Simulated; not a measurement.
Runs of the program on TiSe2. It takes space group P-3m1 (No. 164, trigonal). Conventional cell: a = 3.536 Å, b = 3.536 Å, c = 6.004 Å, α = 90.00°, β = 90.00°, γ = 120.00°. Se (site symmetry 3m) is surrounded by 3 Ti at 2.55 Å. Ti (site symmetry -3m) has 6 Se at 2.55 Å as nearest neighbours.

```csv
task,level,cell,k mesh,smearing,atoms under strain,points for each segment of the path,mesh quality,gap on the mesh (eV),pressure (GPa),relaxed volume (Å³/atom),largest force (eV/Å)
relaxation of cell and atoms,revPBE+D4,relaxed,9 × 9 × 5,fermi-dirac 0.05 eV,-,-,not flagged,none,0.0,20.70,-
elastic constants,PBEsol,as given,7 × 7 × 4,fermi-dirac 0.05 eV,clamped,-,not flagged,none,(b),-,0.09
band structure,HSE06,as given,5 × 5 × 3,fermi-dirac 0.05 eV,-,4,coarse,none,0.2,-,0.29
band structure,HSE03,as given,5 × 5 × 3,fermi-dirac 0.05 eV,-,4,coarse,none,0.2,-,0.23
relaxation of cell and atoms,PBE+D3(BJ),relaxed,9 × 9 × 5,fermi-dirac 0.05 eV,-,-,not flagged,none,0.0,20.51,-
phonons,LDA,as given,7 × 7 × 4,fermi-dirac 0.05 eV,-,-,not flagged,none,-,-,-
relaxation of cell and atoms,PBE+D4,relaxed,9 × 9 × 5,fermi-dirac 0.05 eV,-,-,not flagged,-,0.0,(a),-
relaxation of the atoms,HSE03+D4,"atoms relaxed from: atoms moved at random, drawn with an rms of 0.1 Å",5 × 5 × 3,gaussian 0.1 eV,-,-,coarse,none,-0.9,-,-
```

Alike in all rows: potentials or basis built-in PAW; no spin polarisation; cutoff (eV) 420.

Task: Estimate the missing entries.

Result: (a) 21.02; (b) -2.4.

Caveats: some runs use coarse meshes; the PAW data sets come from PBE, with cores solved anew for the run's functional, which leaves a small shift of forces and pressure (some runs); the plane-wave basis is chosen anew once the cell has moved, so the energies of steps on either side of that aren't comparable (some runs); the thresholds are loose for stress (some runs); this functional lacks dispersion, which binds the layers, so the pressure and a relaxed spacing across them are unreliable (some runs); elastic constants of metals need much finer meshes, so these are rough (some runs); pairwise dispersion overbinds metals, which lowers pressure and volume (some runs); the dispersion damping was fitted for another functional or another form of the correction (some runs).

A k mesh can miss the band edges, and the runs leave out spin-orbit coupling on Se.

A gap of «none» marks a metal or a gap under the smearing width.

Cost: 8 timed runs behind this took 28 s to 25 min of wall time each (median 43 s), on 2 threads of Intel Xeon at 2.5 GHz (Skylake/Cascade Lake). Among them: PBE+D3(BJ) cell relaxation (3 atoms), 28 s; PBE+D4 cell relaxation (3 atoms), 30 s; revPBE+D4 cell relaxation (3 atoms), 43 s; LDA phonon run, 44 s; HSE06 band structure (3 atoms), 10 min; HSE03+D4 relaxation (3 atoms), 25 min. Launch command: `dft run input.yaml --threads 2 --pin off --max-ram 5632MiB --backend cpu --events-out ev --progress --plain --runs-dir out`. This isn't a like-for-like benchmark. The hosts were shared, so the times are rough. The program was a development build.
